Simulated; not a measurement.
**In2O3: field gradients at two levels of theory**

Cell: a computed structure from the Materials Project (it need not be an observed phase).

Space group R-3c:H (No. 167); a = 5.5162, c = 14.5911 Å, γ = 120.00°.

| site | Wyckoff | site symmetry | x | y | z |
| --- | --- | --- | --- | --- | --- |
| In | 12c | 3. | 0.0000 | 0.0000 | 0.1429 |
| O | 18e | .2 | 0.6298 | 0.9632 | 0.9167 |

One atom of each set is listed; the run and its k-mesh use a cell of 10 atoms with edges of 5.81, 5.81, 5.81 Å.

First run. The numbers come from a DFT calculation (PBE, plane waves and PAW, scalar-relativistic, 420 eV cutoff, Γ-centred 6×6×6 k-points, Fermi–Dirac smearing 0.01 eV).

| site | V_zz (10²¹ V/m²) | η |
| --- | --- | --- |
| In | 4.38 | 0.00 |
| O | -4.55 | 0.54 |

Second run. The same atoms and settings, except that the functional is r2SCAN and the cutoff is 500 eV.

(1) What does the second run give?

## Answers

(1) 

| site | V_zz | η | change of V_zz |
| --- | --- | --- | --- |
| In | 4.48 | 0.00 | +0.10 |
| O | -4.32 | 0.55 | +0.23 |

The largest change of V_zz is on O, from -4.55 to -4.32. In per cent, |V_zz| changes by +2 on In, -5 on O (all sites that start above 0.5).

For the first run: At this cell the PBE pressure is 5 GPa, so with PBE the cell would grow if it were relaxed. The entry's cell may itself be off. Without spin–orbit coupling (the program notes it for In) the gradients can shift by some per cent, and by up to a factor of two, as the program warns.
For the second run: Without spin–orbit coupling (the program notes it for In) the gradients can shift by some per cent, and by up to a factor of two, as the program warns.

Time and hardware: of two timed runs behind this (inputs of 10 atoms), the shorter took 17 s of wall time and the longer 38 s, on one thread of Arm Neoverse V2. Launch command: `dft run input.yaml --threads 1 --pin off --max-ram 3072MiB --backend cpu --events-out ev --progress --plain --runs-dir out`. The hosts were shared, so the times are rough. The program was a development build.
